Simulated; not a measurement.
CuS, one structure, two calculations

Cell: a computed structure from the Materials Project (it need not be an observed phase), taken as it stands.

```cif
data_CuS
_symmetry_space_group_name_H-M 'Cmcm'
_symmetry_Int_Tables_number 63
_cell_length_a 3.7541
_cell_length_b 6.5511
_cell_length_c 16.2929
_cell_angle_alpha 90.000
_cell_angle_beta 90.000
_cell_angle_gamma 90.000
loop_
_atom_site_label
_atom_site_type_symbol
_atom_site_symmetry_multiplicity
_atom_site_Wyckoff_symbol
_atom_site_fract_x
_atom_site_fract_y
_atom_site_fract_z
Cu1 Cu 8 f 0.5000 0.8380 0.1066
Cu4 Cu 4 c 0.5000 0.8640 0.7500
S7 S 8 f 0.5000 0.5042 0.0642
S8 S 4 c 0.5000 0.8048 0.2500
```

One atom of each set is listed; the run and its k-mesh use a cell of 12 atoms with edges of 3.78, 3.78, 16.29 Å.

First run. The numbers come from a DFT calculation (PBE, plane waves and PAW, scalar-relativistic, collinear spin, 420 eV cutoff, Γ-centred 9×9×2 k-points, Fermi–Dirac smearing 0.02 eV). Start moments as typed (μB): 1 on each Cu, none on the rest.

```tsv
site	V_zz (10²¹ V/m²)	η
Cu1	0.39	0.15
Cu4	4.43	0.07
S7	19.25	0.02
S8	1.16	0.25
```

Second run. The same atoms and settings, except that the mesh is 14×14×3 and the Fermi–Dirac smearing is 0.05 eV.

**Question.** What does the second run give?

**Answer.** 

```csv
site,V_zz,η,change of V_zz
Cu1,0.42,0.05,+0.03
Cu4,4.48,0.08,+0.05
S7,19.25,0.02,0.00
S8,1.15,0.31,-0.01
```

The largest change of V_zz is on Cu4, from 4.43 to 4.48. In per cent, |V_zz| changes by +1 on Cu, 0 on S (all sites that start above 2).

The start moments die out, and the run ends without spin.

Timing: of two timed runs behind this (inputs of 12 atoms), the shorter took 24 s of wall time and the longer 62 s, on 4 threads of Intel Xeon 6975P-C (Granite Rapids). Launch command: `dft run input.yaml --threads 4 --pin off --max-ram 8192MiB --backend cpu --events-out ev --progress --plain --runs-dir out`. The hosts were shared, so the times are rough. The program was a development build.
